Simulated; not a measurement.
# TiNCl (Pmmn): further runs, part 3 of 3

## (5) Relaxation of cell and atoms, r2SCAN

input.yaml

```yaml
crystal:
  lattice:
    - [3.258, 0.0, 0.0]
    - [0.0, 3.937, 0.0]
    - [0.0, 0.0, 7.803]
  atoms:
    - { symbol: Ti, position: [0.5, 0.0, 0.9] }
    - { symbol: Ti, position: [0.0, 0.5, 0.1] }
    - { symbol: Cl, position: [0.0, 0.0, 0.67] }
    - { symbol: Cl, position: [0.5, 0.5, 0.33] }
    - { symbol: "N", position: [0.0, 0.0, 0.05] }
    - { symbol: "N", position: [0.5, 0.5, 0.95] }
hamiltonian:
  xc: r2scan
  pseudopotentials: { kind: paw }
kpoints:
  mp_grid: { grid: [8, 7, 4] }
scf:
  occupations: { method: fermi_dirac, width: 0.05 }
output:
  forces: true
  stress: true
  eigenvalues: true
relax:
  f_tol: 0.01
  max_steps: 40
  cell: { stress_tol: 0.05 }
```

Potentials or basis: built-in PAW.

Run with:

```bash
> dft run input.yaml --threads 2 --pin off --max-ram 5632MiB --backend cpu --events-out ev --progress --plain --runs-dir out
```

Standard output:

```text
Warning: RAYON_NUM_THREADS=2 ignored (pool sized by the plan → 2); use --threads N
Engine: dft, x86_64-unknown-linux-gnu
Pseudopotentials: kind: paw
Pseudopotential: Ti, paw, valence charge 12, recommended cutoff 500 eV (meta_gga), Ti.paw
Pseudopotential: Cl, paw, valence charge 7, recommended cutoff 500 eV (meta_gga), Cl.paw
Pseudopotential: N, paw, valence charge 5, recommended cutoff 500 eV (meta_gga), N.paw
Functional definition: r2SCAN
  parameter k0 = 0.174
  parameter k1 = 0.065
  parameter a1 = 4.9479
  exchange = r2scan_x(k0 = k0, k1 = k1, a1 = a1)
  correlation = r2scan_c
Crystal: 6 atoms, lattice volume = 100.087 Å³
Basis set: ecut = 500 eV, 2537 PW (Γ), exchange–correlation on 96×120×240 points (64 copies of the dense FFT grid, shifted against one another)
Bands: 30, of which v1, the nominal top of the filled ones, is band 24 counted from 1 (23 counted from 0)
Symmetry: 8 space group operations
[... 119 lines left out ...]
  atom   4  Cl    -0.00000000    -0.00000000    -0.00224299
  atom   5  N      0.00000000     0.00000000     0.00244385
  atom   6  N     -0.00000000     0.00000000    -0.00244385
  max |Σ_I F_I| component: 0.00e0 eV/Å
--- Stress (GPa, compression-positive) ---
       -0.011340       0.000000      -0.000000
        0.000000      -0.030749       0.000000
       -0.000000       0.000000       0.014800
  P = ⅓ Tr σ = -0.0091 GPa (-0.091 kbar)
--- Band table (eV; the first three rows and the last of 60) ---
  k-point 0: bands = ["-53.8685", "-53.7965", "-29.1596", "-29.1285", "-29.0110", "-29.0021", "-28.8803", "-28.8592", "-10.2924", "-9.6452", "-9.1822", "-8.3366", "0.7288", "1.1912", "1.4808", "1.5868", "2.7657", "3.0477", "3.2975", "3.4580", "3.8778", "3.9018", "4.8740", "5.8101", "6.6962", "7.8325", "8.2821", "8.4512", "8.5116", "9.0905"]
  k-point 1: bands = ["-53.8685", "-53.7965", "-29.1596", "-29.1285", "-29.0110", "-29.0021", "-28.8802", "-28.8592", "-10.2644", "-9.7211", "-9.1307", "-8.3382", "0.6024", "1.1913", "1.5887", "1.6794", "2.7479", "3.1066", "3.2651", "3.4945", "3.7319", "3.9257", "4.8366", "5.8099", "6.6963", "7.8312", "8.2519", "8.4512", "8.5012", "9.1192"]
  k-point 2: bands = ["-53.8685", "-53.7965", "-29.1596", "-29.1285", "-29.0110", "-29.0021", "-28.8802", "-28.8592", "-10.2305", "-9.7938", "-9.0883", "-8.3399", "0.5091", "1.1914", "1.5907", "1.8507", "2.7309", "3.2407", "3.2694", "3.4530", "3.5228", "3.9763", "4.7956", "5.8096", "6.6963", "7.8298", "8.2234", "8.4511", "8.4926", "9.1461"]
  k-point 59: bands = ["-53.8190", "-53.8190", "-29.2480", "-29.2480", "-29.0470", "-29.0470", "-28.8964", "-28.8964", "-9.1834", "-9.1834", "-8.1588", "-8.1588", "0.1542", "0.1542", "1.4032", "1.4032", "2.2874", "2.2874", "2.5524", "2.5524", "3.4423", "3.4423", "3.7775", "3.7775", "8.0243", "8.0243", "8.1548", "8.1548", "9.0870", "9.0870"]
--- Relaxed structure (5 steps of the walk, 5 accepted, 1 SCFs on fresh bases) ---
  F+E_penalty+E_count = -7956.34650764 eV   max|allowed force component| = 2.444e-3 eV/Å   (the final SCF, on the basis selected at the relaxed cell)
  cell:  # Å, volume = 104.2411 Å³
    - [3.2629565648540777, -6.757232611716778e-35, 9.460125656403488e-34]
    - [-8.165507916614165e-35, 3.9295063559044285, 2.3067559864435015e-33]
    - [2.2657262276524375e-33, 4.57191185222724e-33, 8.129983921410542]
  atoms:
    - { symbol: Ti, position: [0.5, 0.0, 0.9048241268218651] }
    - { symbol: Ti, position: [-5.702025554093068e-34, 0.5, 0.09517587317813514] }
    - { symbol: Cl, position: [3.2389475609643144e-34, 0.0, 0.6792607502086309] }
    - { symbol: Cl, position: [0.5, 0.5, 0.3207392497913692] }
    - { symbol: N, position: [2.961851286737328e-34, -1.0691058840368783e-50, 0.045154445255645576] }
    - { symbol: N, position: [0.5, 0.5, 0.9548455547443545] }
```

Run time: 3.2 min. Hardware: 2 threads of Intel Xeon at 2.50GHz (Skylake/Cascade Lake), shared host; peak memory 0.7 GiB.

What came out:

- Free energy: -7956.3465 eV
- Relaxed volume: 17.37 Å³/atom
- Relaxed cell: a = 3.263 Å, b = 3.930 Å, c = 8.130 Å, α = 90.00°, β = 90.00°, γ = 90.00°
- Space group after relaxing (to 0.05 Å): Pmmn (No. 59)
- Energy gained by relaxing: 4.7 meV/atom
- Ionic steps: 6
- Pressure after relaxing: 0.0 GPa
- Band gap on the k mesh: 0.89 eV, direct

Forces in eV/Å, atoms in the order of the input:
```
Ti   0.000  0.000 -0.001
Ti   0.000  0.000  0.001
Cl   0.000  0.000  0.002
Cl   0.000  0.000 -0.002
N    0.000  0.000  0.002
N    0.000  0.000 -0.002
```

Step by step:
| step | energy change (eV) | largest force (eV/Å) | volume (Å³) |
| --- | --- | --- | --- |
| 1 | 0.0000 | 0.5570 | 100.09 |
| 2 | -0.0232 | 0.1439 | 102.28 |
| 3 | -0.0266 | 0.0367 | 104.04 |
| 4 | -0.0268 | 0.0325 | 104.21 |
| 5 | -0.0271 | 0.0025 | 104.24 |
| 6 | -0.0284 | 0.0024 | 104.24 |

Final structure:
```
CELL_PARAMETERS angstrom
3.26296 0.00000 0.00000
0.00000 3.92951 0.00000
0.00000 0.00000 8.12998
ATOMIC_POSITIONS crystal
Ti 0.50000 0.00000 0.90482
Ti 0.00000 0.50000 0.09518
Cl 0.00000 0.00000 0.67926
Cl 0.50000 0.50000 0.32074
N 0.00000 0.00000 0.04515
N 0.50000 0.50000 0.95485
```

Caveat: odd divisions of the mesh miss points on the zone boundary, where band edges often lie, so the gap on the mesh can be too wide; the plane-wave basis is chosen anew once the cell has moved, so the energies of steps on either side of that aren't comparable; the PAW data sets come from PBE, with cores solved anew for the run's functional, which leaves a small shift of forces and pressure. r2SCAN opens gaps a little over a GGA but as a rule still falls short of measured ones.

## (6) Overview

| level | cutoff (eV) | gap on the mesh (eV) | pressure (GPa) | relaxed volume (Å³/atom) |
| --- | --- | --- | --- | --- |
| LDA | 420 | 0.49 | 0.0 | 15.77 |
| PBE | 420 | 0.60 | 0.0 | 19.23 |
| PBEsol | 420 | 0.53 | 0.0 | 17.39 |
| r2SCAN | 500 | 0.89 | 0.0 | 17.37 |

Alike in all rows: task relaxation of cell and atoms; potentials or basis built-in PAW; no spin polarisation; cell relaxed; k mesh 8 × 7 × 4; smearing fermi-dirac 0.05 eV.

Caveats: odd divisions of the mesh miss points on the zone boundary, where band edges often lie, so the gap on the mesh can be too wide; the plane-wave basis is chosen anew once the cell has moved, so the energies of steps on either side of that aren't comparable; the PAW data sets come from PBE, with cores solved anew for the run's functional, which leaves a small shift of forces and pressure (some runs); the volume moved by over 15 % (some runs); this functional lacks dispersion, which binds the layers, so the pressure and a relaxed spacing across them are unreliable, and here the layers came unbound (some runs); this functional lacks dispersion, which binds the layers, so the pressure and a relaxed spacing across them are unreliable (some runs).

Total energies depend on the potentials used, so only differences within one code and one set of settings carry meaning.
